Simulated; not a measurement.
# GaGeTe: the cost of one run

The runs shown are made with an electronic-structure code. PAW datasets, plane waves, zero pressure. The values are computed, spin-unpolarised, and not measurements.

### 1 The structure to begin with

Space group R-3m (No. 166), trigonal; a = 4.072 Å, c = 36.015 Å in the conventional setting, 28.73 Å³ an atom. Ga has 1 Ge at 2.44 Å and 3 Te at 2.67 Å; Ge has 1 Ga at 2.44 Å and 3 Ge at 2.48 Å; Te has 3 Ga at 2.67 Å.

Coordinates:

```xyz
6
Lattice="2.0361 1.1755 12.0049 -2.0361 1.1755 12.0049 0.0000 -2.3511 12.0049" Properties=species:S:1:pos:R:3 pbc="T T T"
Ga    0.0000    0.0000    9.1691
Ga    0.0000    0.0000   26.8456
Ge    0.0000    0.0000   11.6053
Ge    0.0000    0.0000   24.4095
Te    0.0000    0.0000    4.0925
Te    0.0000    0.0000   31.9222
```

### 2 PBE-D3(BJ): cell and atoms

Contents of input.yaml:

```yaml
crystal:
  lattice:
    - [2.0360825463, 1.1755328062, 12.0049082522]
    - [-2.0360825463, 1.1755328062, 12.0049082522]
    - [0.0, -2.3510656124, 12.0049082522]
  atoms:
    - { symbol: Ga, position: [0.25459297, 0.25459297, 0.25459297] }
    - { symbol: Ga, position: [0.74540703, 0.74540703, 0.74540703] }
    - { symbol: Ge, position: [0.32223687, 0.32223687, 0.32223687] }
    - { symbol: Ge, position: [0.67776313, 0.67776313, 0.67776313] }
    - { symbol: Te, position: [0.11363475, 0.11363475, 0.11363475] }
    - { symbol: Te, position: [0.88636525, 0.88636525, 0.88636525] }
kpoints:
  mp_grid: { grid: [6, 6, 6] }
hamiltonian:
  xc: pbe
  dispersion: d3bj
scf:
  occupations: { method: fermi_dirac, width: 0.02 }
relax:
  f_tol: 0.005
  cell: {}
output:
  write_density: true
  write_potential: true
  elf: true
  volumetric_format: npy
```

Started as:

```bash
dft run input.yaml --threads 4 --pin off --max-ram 9216MiB --backend cpu --events-out ev --progress --plain --runs-dir out
```

Q: Estimate wall time and peak memory on 4 threads of Intel Xeon Platinum 8259CL at 2.50GHz (Skylake/Cascade Lake), shared host.

About 32 s, with a peak of 0.78 GiB.
